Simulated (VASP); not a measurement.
Write the native input for VASP 6.6.1 that does the following.

```
Task                   : relaxation of cell and atoms
Functional             : optB86b-vdW
Potentials or basis    : VASP PAW PBE potentials, release 64 (Hg, S)
Cutoff                 : 600 eV
k mesh                 : 8 × 8 × 8
Occupations            : fermi-dirac, width 0.05 eV
Spin                   : no spin polarisation
Further INCAR settings : ALGO = Fast; EDIFF = 1e-07; IBRION = 2; EDIFFG = -0.02; NSW = 60; ISIF = 3
```

The structure of HgS lies in POSCAR:

```
HgS
1.0
    0.0000000000      2.9258500000      2.9258500000
    2.9258500000      0.0000000000      2.9258500000
    2.9258500000      2.9258500000      0.0000000000
Hg S
1 1
Direct
    0.0000000000      0.0000000000      0.0000000000
    0.7500000000      0.7500000000      0.7500000000
```

Measurements of this composition are mostly on another form, of space group No. 152.

The input as run:

INCAR

```
PREC = Accurate ; ENCUT = 600
EDIFF = 1E-7 ; ISMEAR = -1
SIGMA = 0.05 ; LREAL = False
LASPH = True ; NELM = 80
ALGO = Fast ; ISIF = 3
LWAVE = False ; LCHARG = False
GGA = MK ; LUSE_VDW = True
AGGAC = 0.0 ; PARAM1 = 0.1234
PARAM2 = 1.0 ; IBRION = 2
NSW = 60 ; EDIFFG = -0.02
```

KPOINTS

```
regular mesh
0
Gamma
  8 8 8
```

Potentials or basis: VASP PAW PBE potentials, release 64 (Hg, S).

Run with:

```console
$ cat potpaw_PBE.64/Hg/POTCAR potpaw_PBE.64/S/POTCAR > POTCAR
$ mpirun -np 1 vasp_std > vasp.out
```

Results of the run:

```yaml
Relaxed_volume: 26.32 Å³/atom
Relaxed_cell: a = 4.207 Å, b = 4.207 Å, c = 4.207 Å, α = 60.00°, β = 60.00°, γ = 60.00°
Space_group_after_relaxing_to_0.05_Å: F-43m (No. 216)
Energy_gained_by_relaxing: 11.9 meV/atom
Ionic_steps: 3
Pressure_after_relaxing: 0.0 GPa
Band_gap_on_the_k_mesh: none (metal or under the smearing width)
```

Caveat: the PAW data sets were made with another functional, which shifts forces and pressure a little.

Run time: 3.2 min on 1 thread of Intel(R) Xeon(R) 6975P-C (Granite Rapids) (shared host), peak memory 0.48 GiB.
